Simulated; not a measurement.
The system is SnSb (Stistaite).

```
Sb Sn
1.0
     2.15341    1.24327    3.57375
    -2.15341    1.24327    3.57375
     0.00000   -2.48655    3.57375
Sb Sn
1 1
Cartesian
  0.0000 0.0000 5.3606
  0.0000 0.0000 0.0000
```

```yaml
Program: an electronic-structure code
Task: relaxation of cell and atoms
Functional: BLYP
Potentials_or_basis: built-in PAW
Cutoff: "420 eV (not typed: the program's choice for these potentials)"
k_mesh: 8 × 8 × 8
Occupations: fermi-dirac, width 0.05 eV
Spin: no spin polarisation
```

At the start: volume 28.70 Å³/atom.

Problem. Where does the relaxation end?

Solution. It ends after 5 steps and the volume is 32.31 Å³/atom (+12.6 %); space group Fm-3m (No. 225, to 0.05 Å).

The path:
```csv
step,energy change (eV),largest force (eV/Å),volume (Å³)
1,0.0000,0.0000,57.41
2,-0.1208,0.0000,65.35
3,-0.1220,0.0000,64.76
4,-0.1220,0.0000,64.62
5,-0.1232,0.0000,64.62
```

Final structure:
```yaml
crystal:
  lattice:
    - [2.25211, 1.30026, 3.67769]
    - [-2.25211, 1.30026, 3.67769]
    - [0.00000, -2.60052, 3.67769]
  atoms:
    - { symbol: Sb, position: [0.50000, 0.50000, 0.50000] }
    - { symbol: Sn, position: [0.00000, 0.00000, 0.00000] }
```

Caveat: the plane-wave basis is chosen anew once the cell has moved, so the energies of steps on either side of that aren't comparable; the volume moved by +13 % from the deposited cell, more than functionals usually miss; the PAW data sets come from PBE, with cores solved anew for the run's functional, which leaves a small shift of forces and pressure.

The BLYP cell relaxation behind this (2 atoms in its input) took 13 s of wall time on 2 threads of Intel Xeon at 2.7 GHz, with a peak memory of 0.43 GiB. Launch command: `dft run input.yaml --threads 2 --pin off --max-ram 5632MiB --backend cpu --events-out ev --progress --plain --runs-dir out`. The host was shared with other jobs. The program was a development build.
